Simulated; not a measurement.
A 6-atom cell of PNO (I2_12_12_1) from a materials database, relaxed with r2SCAN, was run under altered settings. All numbers are computed, without spin polarisation but where a row says otherwise.

```xyz
6
Lattice="-2.2228 2.3861 3.5122 2.2228 -2.3861 3.5122 2.2228 2.3861 -3.5122" Properties=species:S:1:pos:R:3 pbc="T T T"
P     2.2228    1.1930    2.5354
P     0.0000    1.1930    4.4890
N     0.6428    0.0000    5.2683
N     1.5801    0.0000    1.7561
O     1.1114    1.7913    3.5122
O     1.1114    2.9808    0.0000
```

The base run's other keys:
```yaml
kpoints:
  mp_grid: { grid: [4, 4, 4] }
hamiltonian:
  xc: hse06
scf:
  occupations: { method: fixed }
  n_extra_bands: 5
```

It takes 12 iterations with 1419 plane waves at 420 eV and 18 k points, and leaves a mean stress of -0.57 GPa. The gap over this mesh is 6.742 eV. It ran on 4 threads of Arm Neoverse N1 (shared host).

Outcomes, with energy and stress as changes against the base:
```
                                    setting    outcome  ΔF (meV/atom)  Δ mean stress (GPa)  gap on the mesh (eV)  iterations  wall time
PBE hybrid, exx coeff 0.4, omega 0.2078 1/Å  converged              –                 -3.8                 7.662          16       31 s
                  scf.exx.q_mesh: [3, 3, 3]    refused              –                    –                     –           –     0.33 s
                         basis.ecutwfc: 900  converged           -4.2                  0.0                 6.742          13    2.3 min
```
A dash marks a value that wasn't obtained or can't be compared. Stress is positive in compression. The base took 27 s.

- PBE hybrid, exx coeff 0.4, omega 0.2078 1/Å. That is 40 % exact exchange, screened with ω = 0.2078 1/Å, against HSE06's 25 % screened at 0.208 1/Å. The mean stress moves by -3.8 GPa and the gap on the mesh by +0.921 eV (to 7.662). Totals of different functionals aren't comparable.
- scf.exx.q_mesh: [3, 3, 3]. It is rejected at once. Error: invalid value for `scf.exx.q_mesh`: must divide elementwise kpoints.mp_grid.grid
- basis.ecutwfc: 900. 4577 plane waves in place of 1419. The free energy moves by -4.2 meV an atom, the mean stress by 0.0 GPa and the gap on the mesh by 0.000 eV (to 6.742). The base cutoff was converged to that degree.

The program warns that its thresholds are loose for a hybrid's stress.

The meshes of the hybrids are coarse, so their gaps aren't converged to the digits shown.
